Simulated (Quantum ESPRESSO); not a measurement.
## Ti2Sn under changes of volume

One of the cells (17.812 Å³/atom); the others are scaled copies at fixed shape and fractional positions:

```
Sn Ti
1.0
     4.65300    0.00000    0.00000
    -2.32650    4.02962    0.00000
     0.00000    0.00000    5.70000
Sn Ti
2 4
Direct
  0.66667 0.33333 0.75000
  0.33333 0.66667 0.25000
  0.00000 0.00000 0.50000
  0.00000 0.00000 0.00000
  0.66667 0.33333 0.25000
  0.33333 0.66667 0.75000
```

| Property | Result |
| --- | --- |
| Program | Quantum ESPRESSO 7.5 |
| Functional | LDA |
| Potentials or basis | GBRV 1.5 LDA |
| Cutoff | 925 eV |
| Density cutoff | 7401 eV |
| k mesh | 6 × 6 × 4 |
| Occupations | fermi-dirac, width 0.05 eV |
| Spin | no spin polarisation |

| volume (Å³/atom) | energy over the lowest point (meV/atom) | pressure (GPa) |
| --- | --- | --- |
| 16.744 | ? | ? |
| 17.100 | 0.00 | 0.7 |
| 17.456 | 1.21 | -2.0 |
| 17.812 | 8.15 | -4.5 |
| 18.169 | 20.27 | -6.6 |
| 18.525 | 36.99 | -8.6 |
| 18.881 | 57.82 | -10.4 |

Task: What does the run at 16.744 Å³/atom give?

Result: Energy over the lowest point 5.19 meV/atom; pressure 3.7 GPa.

Worked out: A Birch-Murnaghan fit of order 3 (a polynomial in V^(-2/3)) to the other rows has its minimum at 17.21 Å³/atom with B0 = V·E''(V) = 135 GPa and B' = 4.3 at fixed shape and positions, which overstates the stiffness. It gives 5.20 meV/atom at 16.744 Å³/atom, against the run's 5.19, and -dE/dV = 3.9 GPa, against 3.7.

Energies are extrapolated to zero smearing.

Timing: 7 timed runs behind this (LDA single point; inputs of 6 atoms) took 2 to 2.3 min of wall time each (median 2 min), on 2 MPI ranks of Arm Neoverse V2. Launch command: `OMP_NUM_THREADS=1 mpirun -n 2 pw.x -nk 2 -in pw.in > pw.out`. The hosts were shared with other jobs.
